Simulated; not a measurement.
# ThAs: the effect of functional

ThAs:

```
Th As
1.0
     0.00000    2.98600    2.98600
     2.98600    0.00000    2.98600
     2.98600    2.98600    0.00000
Th As
1 1
Direct
  0.00000 0.00000 0.00000
  0.50000 0.50000 0.50000
```

Alike in all runs:

```yaml
Program: an electronic-structure code
Task: band structure
Potentials_or_basis: built-in PAW
k_mesh: 8 × 8 × 8
Occupations: fermi-dirac, width 0.05 eV
Spin: no spin polarisation
```

| functional | cutoff | pressure (GPa) |
| --- | --- | --- |
| LDA | 420 eV (not typed: the program's choice for these potentials) | ? |
| PBEsol | 420 eV (not typed: the program's choice for these potentials) | -1.4 |
| RPBE | 420 eV (not typed: the program's choice for these potentials) | 3.8 |
| revPBE | 420 eV (not typed: the program's choice for these potentials) | 3.3 |
| BLYP | 420 eV (not typed: the program's choice for these potentials) | 7.1 |
| r2SCAN | 500 eV (not typed: the program's choice for these potentials) | 2.2 |

**Question.** What does the run with functional LDA give?

**Answer.** Pressure -3.2 GPa.

Caveats: the PAW data sets come from PBE, with cores solved anew for the run's functional, which leaves a small shift of forces and pressure; the magnetic or orbital state may not be the lowest (some runs).

Runs at the PBE level aren't shown here.

Wall-clock times with 2 atoms in the input: BLYP band structure, 3.2 s; PBEsol band structure, 3.4 s; RPBE band structure, 3.8 s; revPBE band structure, 4.4 s; LDA band structure, 4.7 s; r2SCAN band structure, 6.2 s. They ran on 2 threads of AMD EPYC 7R43 (Zen 3). This isn't a like-for-like benchmark. The hosts were shared with other jobs. The program was a development build.
